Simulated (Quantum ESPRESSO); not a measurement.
# BP under changes of volume

One of the cells (11.643 Å³/atom); the others are scaled copies at fixed shape and fractional positions:

```
P B
1.0
     3.18832    0.00000    0.00000
    -1.59416    2.76116    0.00000
     0.00000    0.00000    5.29007
P B
2 2
Direct
  0.33333 0.66667 0.37459
  0.66667 0.33333 0.87459
  0.33333 0.66667 0.00041
  0.66667 0.33333 0.50041
```

Measurements of this composition are mostly on another form, of space group No. 216.

| Quantity | Value |
| --- | --- |
| Program | Quantum ESPRESSO 7.5 |
| Functional | r2SCAN |
| Potentials or basis | SG15 PBE 1.2 |
| Cutoff | 952 eV |
| Density cutoff | 3810 eV |
| k mesh | 8 × 8 × 4 |
| Occupations | fermi-dirac, width 0.05 eV |
| Spin | no spin polarisation |

```tsv
volume (Å³/atom)	energy over the lowest point (meV/atom)	pressure (GPa)	gap on the mesh (eV)
10.944	24.69	11.7	1.24
11.177	10.78	7.5	1.30
11.410	2.73	3.6	1.33
11.643	0.00	0.1	1.36
11.876	2.12	-3.1	1.39
12.108	?	?	?
12.341	19.17	-8.6	1.44
```

Question: What does the run at 12.108 Å³/atom give?

Answer: Energy over the lowest point 8.64 meV/atom; pressure -5.9 GPa; gap on the mesh 1.42 eV.

Worked out: A Birch-Murnaghan fit of order 3 (a polynomial in V^(-2/3)) to the other rows has its minimum at 11.65 Å³/atom with B0 = V·E''(V) = 166 GPa and B' = 3.7 at fixed shape and positions, which overstates the stiffness. It gives 8.62 meV/atom at 12.108 Å³/atom, against the run's 8.64, and -dE/dV = -5.9 GPa, against -5.9. A parabola through the other rows of the gap, of slope 1.17 eV per unit of ln V there, gives 1.42 eV, against the run's 1.42.

Energies are extrapolated to zero smearing.

Caveats: the potentials were made for another functional, which shifts forces and pressure.

A mesh can miss the band edges.

Cost: 7 timed runs behind this (r2SCAN single point; inputs of 4 atoms) needed 2 to 3.5 min of wall time each (median 2.4 min), on 2 MPI ranks of Intel Xeon Platinum 8375C (Ice Lake). Launch command: `OMP_NUM_THREADS=1 mpirun -n 2 pw.x -nk 2 -in pw.in > pw.out`. The hosts were shared, so the times are rough.
